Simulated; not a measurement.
## YbH2: a ladder of calculations

Cell of run 1: a COD entry, taken as it stands.

Space group Pnma (No. 62); a = 5.8750, b = 3.5650, c = 6.7810 Å.

```csv
site,Wyckoff,site symmetry,x,y,z
Yb,4c,.m.,0.2430,0.2500,0.1110
H5,4c,.m.,0.9790,0.2500,0.6750
H9,4c,.m.,0.3580,0.2500,0.4330
```

One atom of each set is listed.

Relaxed positions (PBE, cell held):

Yb (0.2418, 0.2500, 0.1111)
H5 (0.9709, 0.2500, 0.6777)
H9 (0.3580, 0.2500, 0.4289)

All runs are DFT with the program (plane waves and PAW, scalar-relativistic unless spin–orbit coupling is named, Γ-centred meshes, Fermi–Dirac smearing where given) in this cell.

Run 1: PBE, atoms as given; 420 eV, 5×8×4 k-points, smearing 0.02 eV.
Run 2: PBE, atoms relaxed; 420 eV, 5×8×4 k-points, smearing 0.02 eV.
Run 3: r2SCAN, at the relaxed atoms; 500 eV, 5×8×4 k-points, smearing 0.02 eV.

(1) What does each run give, and what moves the gradients most?

Answers

(1) 

| run | Yb V_zz (η) | H9 V_zz (η) |
| --- | --- | --- |
| 1 | 5.92 (0.80) | -0.11 (0.63) |
| 2 | -5.90 (0.72) | 0.10 (0.83) |
| 3 | -6.08 (0.79) | 0.10 (0.84) |

V_zz in 10²¹ V/m²; 2 of the 3 sets of like atoms are followed. Against run 1, the gradient tensors on these sites move by at most 1.77 in run 2 (Yb), 1.80 in run 3 (Yb). Taken one at a time, the positions of the atoms (as given or relaxed) move the tensors on these sites by up to 1.77 (largest principal value of the change, on Yb), the functional (r2SCAN with its higher cutoff) by 0.39 (Yb). On some sites the largest principal value moves to another axis from run to run, and the sign of V_zz can flip with it.

Without spin–orbit coupling the gradients at and beside Yb can be off by some per cent, at some sites by more. In runs 1, 2, 3 the gap is small for the k-mesh or the smearing, and small gradients can still move by 0.1 × 10²¹ V/m² or more.

Run times: 3 timed runs behind this (inputs of 12 atoms) needed 41 s to 2.1 min of wall time each, on one thread of Arm Neoverse V1. Launch command: `dft run input.yaml --threads 1 --pin off --max-ram 2560MiB --backend cpu --events-out ev --progress --plain --runs-dir out`. The hosts were shared, so the times are rough. The program was a development build.
